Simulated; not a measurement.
The system is YbSe.

```
CELL_PARAMETERS angstrom
0.00000 2.93350 2.93350
2.93350 0.00000 2.93350
2.93350 2.93350 0.00000
ATOMIC_POSITIONS crystal
Yb 0.00000 0.00000 0.00000
Se 0.50000 0.50000 0.50000
```

Alike in all runs: program unnamed; functional PBE; potentials or basis built-in PAW; cutoff 420 eV (not typed: the program's choice for these potentials); k mesh 7 × 7 × 7; occupations fermi-dirac, width 0.05 eV.

Question: Only the start or the spin constraint differs. Which run ends lowest in energy?
A. collinear spin, ferromagnetic start of up to 0.2 μB; fixed moment 0.2
B. collinear spin, ferromagnetic start of up to 0.5 μB; fixed moment 0.5
C. collinear spin, ferromagnetic start of up to 1 μB; fixed moment 1
D. collinear spin, ferromagnetic start of up to 0.8 μB; fixed moment 0.8
E. collinear spin, ferromagnetic start of up to 1.2 μB; fixed moment 1.2
F. collinear spin, program default start; fixed moment 0

Answer: F.

```tsv
start	free energy over the lowest (meV/atom)	net moment (μB)	site or absolute moments (μB)	gap
collinear spin, ferromagnetic start of up to 1.5 μB; fixed moment 1.5	776.1	1.50	Yb +0.86; Se +0.13	-
collinear spin, ferromagnetic start of up to 0.8 μB; fixed moment 0.8	234.4	0.80	Yb +0.50; Se +0.03	-
collinear spin, ferromagnetic start of up to 1.2 μB; fixed moment 1.2	511.2	1.20	Yb +0.72; Se +0.08	-
collinear spin, program default start; fixed moment 0	0.0	0.00	-	-
collinear spin, ferromagnetic start of up to 2 μB; fixed moment 2	1281.9	2.00	Yb +1.05; Se +0.26	-
collinear spin, ferromagnetic start of up to 0.2 μB; fixed moment 0.2	14.5	0.20	Yb +0.15; Se +0.00	-
collinear spin, ferromagnetic start of up to 0.5 μB; fixed moment 0.5	94.2	0.50	Yb +0.32; Se +0.01	-
collinear spin, ferromagnetic start of up to 1 μB; fixed moment 1	359.8	1.00	Yb +0.62; Se +0.05	-
```

All polarised runs hold their moment fixed, so the table maps the energy against it. A still lower state may exist.

Caveats: spin-orbit coupling is left out, which moves the levels of the heavy elements; the total moment is fixed, so each spin has its own Fermi level; without U or exact exchange the f levels are misplaced, which can close gaps and shift moments and volumes.

Timing: 8 timed runs behind this (PBE single point; inputs of 2 atoms) took 1.5 to 4.3 s of wall time each (median 2.9 s), on 2 threads of Arm Neoverse V2. Launch command: `dft run input.yaml --threads 2 --pin off --max-ram 5632MiB --backend cpu --events-out ev --progress --plain --runs-dir out`. The hosts were shared, and the program was a development build.
